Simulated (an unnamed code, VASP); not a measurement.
## ZrS in VASP and in the unnamed code

```
CELL_PARAMETERS angstrom
0.00000 2.58308 2.58308
2.58308 0.00000 2.58308
2.58308 2.58308 0.00000
ATOMIC_POSITIONS crystal
Zr 0.00000 0.00000 0.00000
S 0.50000 0.50000 0.50000
```

Alike in both runs: task single point; functional PBEsol; k mesh 22 × 22 × 22; occupations gaussian, width 0.15 eV; no spin polarisation.

|  | VASP | unnamed code |
| --- | --- | --- |
| version | VASP 6.6.1 | unnamed code |
| potentials or method | VASP PAW PBE potentials, release 64 (Zr_sv, S) | scalar-relativistic, plane waves, PAW |
| plane-wave cutoff (eV) | 520 | 420 |
| valence electrons in the cell | 18 | 18 |

The unnamed code gave:

* gap on the k mesh at the Fermi level (eV): none
* pressure (GPa): 0.0

Task: What did VASP give for the same quantities?

Result: gap on the k mesh at the Fermi level (eV): none; pressure (GPa): 0.2.

A gap of «none» marks a metal or a gap that the smearing closes.

Caveats: the PAW data sets were made with another functional, which shifts forces and pressure a little (VASP).

Cost of the runs:

|  | VASP | unnamed code |
| --- | --- | --- |
| wall time | not given | 5.6 s |
| run on | 1 core | 1 thread |
| processor | Intel Xeon Platinum 8559C (Emerald Rapids) | Intel Xeon 6975P-C (Granite Rapids) |
| launch command | `mpirun -np 1 vasp_std > vasp.out` | `dft run input.yaml --threads 1 --pin off --max-ram 2560MiB --backend cpu --events-out ev --progress --plain --runs-dir out` |

Each time is that of a single run on a shared host, so it is rough. A run may also have computed things that aren't shown. The unnamed code was a development build.
